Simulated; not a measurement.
# IrPt (R-3m): single point with PBEsol

Aim: the single point of IrPt with PBEsol.

Program: an electronic-structure code. These are calculated values, not measurements. Logs are shortened: lines on timing, memory, paths and dates and some standing lists are left out, and cuts for length are marked.

### Step 1. The undisturbed crystal

It takes space group R-3m (No. 166, trigonal). Conventional cell: a = 2.785 Å, b = 2.785 Å, c = 13.499 Å, α = 90.00°, β = 90.00°, γ = 120.00°. Around Pt (site symmetry -3m) lie 6 Ir at 2.77 Å and 6 Pt at 2.78 Å. Around Ir (site symmetry -3m) lie 6 Pt at 2.77 Å and 6 Ir at 2.78 Å.

The cell comes from a database or a generator and needn't be the stable form of this composition.

### Step 2. Single point, PBEsol (strain_z = 0)

The input, input.yaml:

```yaml
crystal:
  lattice:
    - [1.3924249017, 0.8039168918, 4.4996969227]
    - [-1.3924249017, 0.8039168918, 4.4996969227]
    - [0.0, -1.6078337837, 4.4996969227]
  atoms:
    - { symbol: Pt, position: [0.5, 0.5, 0.5] }
    - { symbol: Ir, position: [0.0, 0.0, 0.0] }
kpoints:
  mp_grid: { grid: [11, 11, 11] }
scf:
  occupations: { method: fermi_dirac, width: 0.05 }
hamiltonian:
  xc: pbesol
  pseudopotentials: { kind: all_electron, lapw: { basis_error: 0.001 } }
output:
  forces: true
  stress: true
  eigenvalues: true
```

Potentials or basis: all-electron LAPW, scalar-relativistic.

Launch:

```
dft run input.yaml --threads 1 --pin off --max-ram 3072MiB --backend cpu --events-out ev --progress --plain --runs-dir out
```

Output:

```text
Warning: RAYON_NUM_THREADS=1 ignored (pool sized by the plan → 1); use --threads N
LAPW: plane waves up to 8.437 Å⁻¹, error target 1.0e-3 eV per atom; small_component_spin mean_spin; Ir in spheres of 1.381 Å, 41 of its electrons in bands, Dirac shells []; Pt in spheres of 1.384 Å, 42 of its electrons in bands, Dirac shells [] (how accurate: hamiltonian.pseudopotentials.lapw.basis_error, Limitations)
Engine: dft, x86_64-unknown-linux-gnu
Pseudopotentials: kind: all_electron
Pseudopotential: Pt, LAPW, valence charge 42, lapw/all_electron/scalar/gaussian/Pt, Koelling and Harmon's equation, gaussian nucleus
Pseudopotential: Ir, LAPW, valence charge 41, lapw/all_electron/scalar/gaussian/Ir, Koelling and Harmon's equation, gaussian nucleus
Functional definition: PBEsol
  exchange = pbesol_x
  correlation = pbesol_c
Crystal: 2 atoms, lattice volume = 30.222 Å³
Basis set: ecut = 271.22291317951857 eV, 325 PW (Γ), FFT grids on a1−a3, a2−a3, a3, exchange–correlation at level 2
Bands: 50, of which v1, the nominal top of the filled ones, is band 42 counted from 1 (41 counted from 0)
Symmetry: 12 space group operations
Space group: R-3m (ITA 166), of the structure as read, at distance tolerance 3.1e-5 Å
k-points: 146 of 1331
Non-local potential: Pt, projectors of the file, none
Non-local potential: Ir, projectors of the file, none
Initial density: superposition of atomic densities (chi_scale 0.1, normalization cell, long waves kept (reshape's long-wave potential 0.00 eV rms))
Initial wavefunctions: plane waves of lowest kinetic energy (no species holds an atomic orbital)
Functional: x = pbesol(κ = 0.804, μ = 0.12345679012345678), c = pbesol(β = 0.046)
iter 1 solved again at ethr=8.52e-3 eV; its pass at ethr=1.00e-1 eV (dr2=7.07e0 eV) is discarded
SCF iter   1: F=—  HF=-985709.281089 eV  |F-HF|=—  |Δ(HF+E_count)|=         —  Δρ=8.56e-2  dr2=7.07e0  ethr=8.52e-3  ⟨swp⟩=2.0  Hψ=44065  notcnv=0
preconditioner: auto → Kerker (q_TF=auto, 3.229 Å⁻¹)  [metal: Δε(μ)=0.008 eV  Ē_g=13.584 eV  σ=0.050 eV  W_gap=0.04  n_scr=22 (ndim 8)  ℏωp=29.4 eV  f_vac=0.000  D(μ)=3.13/eV (n_scr^D=36)]
SCF iter   2: F=—  HF=-985710.425759 eV  |F-HF|=—  |Δ(HF+E_count)|=    1.14e0  Δρ=8.83e-2  dr2=6.63e0  ethr=8.52e-3  ⟨swp⟩=2.1  Hψ=20960  notcnv=0
iter 3 solved again at ethr=6.86e-4 eV; its pass at ethr=7.99e-3 eV (dr2=5.70e-1 eV) is discarded
SCF iter   3: F=—  HF=-985707.920453 eV  |F-HF|=—  |Δ(HF+E_count)|=    2.51e0  Δρ=2.76e-2  dr2=5.70e-1  ethr=6.86e-4  ⟨swp⟩=2.0  Hψ=34282  notcnv=0
SCF iter   4: F=—  HF=-985707.722120 eV  |F-HF|=—  |Δ(HF+E_count)|=   1.98e-1  Δρ=1.96e-2  dr2=4.39e-1  ethr=6.86e-4  ⟨swp⟩=2.0  Hψ=21030  notcnv=0
SCF iter   5: F=—  HF=-985707.683870 eV  |F-HF|=—  |Δ(HF+E_count)|=         —  Δρ=1.16e-2  dr2=1.54e-1  ethr=5.29e-4  ⟨swp⟩=2.0  Hψ=18173  notcnv=0
the basis was enlarged: its passes take 619.9 KiB over the memory plan, 1 of 1 planned eigensolver slots
SCF iter   6: F=—  HF=-985707.666716 eV  |F-HF|=—  |Δ(HF+E_count)|=   1.72e-2  Δρ=3.71e-3  dr2=1.60e-2  ethr=1.85e-4  ⟨swp⟩=2.0  Hψ=20781  notcnv=0
SCF iter   7: F=—  HF=-985707.664654 eV  |F-HF|=—  |Δ(HF+E_count)|=   2.06e-3  Δρ=8.17e-4  dr2=5.08e-4  ethr=1.93e-5  ⟨swp⟩=2.0  Hψ=21419  notcnv=0
SCF iter   8: F=—  HF=-985707.664561 eV  |F-HF|=—  |Δ(HF+E_count)|=   9.38e-5  Δρ=5.50e-4  dr2=2.84e-4  ethr=6.12e-7  ⟨swp⟩=2.0  Hψ=21368  notcnv=0
SCF iter   9: F=—  HF=-985707.664530 eV  |F-HF|=—  |Δ(HF+E_count)|=   3.10e-5  Δρ=2.52e-4  dr2=2.10e-5  ethr=3.42e-7  ⟨swp⟩=2.0  Hψ=21366  notcnv=0
SCF iter  10: F=—  HF=-985707.664526 eV  |F-HF|=—  |Δ(HF+E_count)|=   3.28e-6  Δρ=8.77e-5  dr2=1.79e-6  ethr=2.53e-8  ⟨swp⟩=2.0  Hψ=21366  notcnv=0
SCF iter  11: F=—  HF=-985707.664526 eV  |F-HF|=—  |Δ(HF+E_count)|=   8.46e-8  Δρ=3.31e-5  dr2=2.95e-7  ethr=2.16e-9  ⟨swp⟩=2.0  Hψ=21366  notcnv=0
SCF iter  12: F=-985707.664526 eV  HF=-985707.664526 eV  |F-HF|=3.13e-8  |Δ(HF+E_count)|=   1.25e-8  Δρ=1.22e-5  dr2=4.65e-8  ethr=3.55e-10  ⟨swp⟩=2.0  Hψ=21366  notcnv=0
SCF 1 converged in 12 iterations: F = -985707.664526 eV  dr2 = 4.65e-8
SCF converged after 12 iterations
Free energy (F): -985707.664526 eV
Harris-Foulkes:  -985707.664526 eV  (|F-HF|=3.13e-8)
Internal energy: -985707.637003 eV  (E = F + TS)
E sigma→0 (E₀):  -985707.650765 eV
Entropy (-TS):   -0.027523 eV (-13.762 meV/atom)
Fermi energy:    29.059209 eV
--- Per-component energies (eV) ---
  E_band       = -6280.677462
  E_kinetic    = 1117292.336634
  E_xc         = -18889.992334
  E_electrostatic = -2084109.981303  (all electrons and nuclei)
  E_smearing   = -0.027523  (= −TS)
  E_closure    = 0.000000  (closes the sum)
  E_atoms      = -985690.719009  (free atoms, spherical and without spin; not in F)
  Σ components = -985707.664526   (vs F -985707.664526, Δ=0.00e0)
  Basis errors (estimates in eV, not in F): energy 2.6e-4 per atom: plane waves 2.0e-4 (9.9e-5 summed), levels above the bands 3.4e-153, relativity 6.3e-8, radial functions 6.2e-5, core shells 2.4e-7; eigenvalues (radial functions only) 2.7e-6; not estimated: angular momenta, meshes, grids; target (lapw.basis_error) 1.0e-3; muffin-tin radii Ir 1.381 Å, Pt 1.384 Å
--- Forces (eV/Å), atoms counted from 1 ---
  atom   1  Pt    -0.00000000     0.00000000     0.00000000
  atom   2  Ir     0.00000000     0.00000000     0.00000000
  max |Σ_I F_I| component: 1.05e-30 eV/Å
--- Stress (GPa, compression-positive) ---
      -12.215628       0.000000      -0.000000
        0.000000     -12.215628      -0.000000
       -0.000000      -0.000000     -10.873359
  P = ⅓ Tr σ = -11.7682 GPa (-117.682 kbar)
--- Band table (eV; the first three rows and the last of 146) ---
  k-point 0: bands = ["-274.4027", "-274.3857", "-274.3857", "-274.3188", "-274.3188", "-255.9812", "-255.9812", "-255.9540", "-255.9275", "-255.9275", "-69.7853", "-63.4441", "-38.3601", "-38.3397", "-38.3397", "-38.3027", "-38.3027", "-38.2654", "-38.2584", "-27.8733", "-27.8550", "-27.8247", "-27.8247", "-27.8152", "-27.8092", "-27.8092", "-24.0767", "-23.7429", "-23.7429", "-20.2389", "-20.0492", "-20.0492", "18.6148", "21.6065", "25.0560", "25.0560", "25.4104", "25.4104", "25.4187", "27.6184", "27.6184", "28.4880", "29.5439", "29.5439", "35.3592", "42.6403", "43.1721", "47.5315", "47.5315", "48.1136"]
  k-point 1: bands = ["-274.4027", "-274.3857", "-274.3857", "-274.3188", "-274.3188", "-255.9812", "-255.9812", "-255.9540", "-255.9275", "-255.9275", "-69.7836", "-63.4417", "-38.3600", "-38.3398", "-38.3397", "-38.3027", "-38.3026", "-38.2657", "-38.2583", "-27.8730", "-27.8555", "-27.8248", "-27.8247", "-27.8150", "-27.8093", "-27.8092", "-24.0719", "-23.7706", "-23.7497", "-20.2360", "-20.0865", "-20.0583", "18.9212", "21.8731", "24.8788", "25.1918", "25.2446", "25.5493", "25.5687", "27.2181", "27.5667", "27.6845", "29.4222", "30.9221", "35.3147", "43.1506", "43.6514", "46.6471", "47.0638", "47.4978"]
  k-point 2: bands = ["-274.4027", "-274.3857", "-274.3857", "-274.3188", "-274.3188", "-255.9812", "-255.9812", "-255.9540", "-255.9275", "-255.9275", "-69.7792", "-63.4353", "-38.3598", "-38.3400", "-38.3398", "-38.3027", "-38.3025", "-38.2663", "-38.2579", "-27.8722", "-27.8567", "-27.8252", "-27.8246", "-27.8146", "-27.8096", "-27.8090", "-24.0589", "-23.8447", "-23.7680", "-20.2282", "-20.1859", "-20.0826", "19.7833", "22.5664", "24.4634", "24.6864", "25.6943", "25.7987", "26.0359", "26.1695", "27.1025", "27.9489", "29.1066", "32.5451", "35.5670", "43.3785", "44.8807", "45.2417", "45.6579", "47.2086"]
  k-point 145: bands = ["-274.4027", "-274.3857", "-274.3857", "-274.3188", "-274.3188", "-255.9812", "-255.9812", "-255.9540", "-255.9275", "-255.9275", "-69.7836", "-63.4418", "-38.3600", "-38.3398", "-38.3397", "-38.3027", "-38.3026", "-38.2657", "-38.2583", "-27.8730", "-27.8555", "-27.8248", "-27.8247", "-27.8150", "-27.8093", "-27.8092", "-24.0568", "-23.7709", "-23.7495", "-20.2586", "-20.0864", "-20.0589", "20.8987", "21.1330", "24.4209", "24.7367", "25.5042", "25.6181", "26.0085", "26.3118", "27.0127", "27.2917", "28.4403", "28.7178", "42.2780", "42.9219", "45.2341", "45.7774", "48.7863", "49.0322"]
```

Run time: 3.7 min. Hardware: 1 thread of Intel Xeon at 2.50GHz (Skylake/Cascade Lake), shared host; peak memory 0.77 GiB.

Results:

| Quantity | Value |
| --- | --- |
| Free energy | -985707.6645 eV |
| Pressure | -11.8 GPa |
| Band gap on the k mesh | none (metal or under the smearing width) |
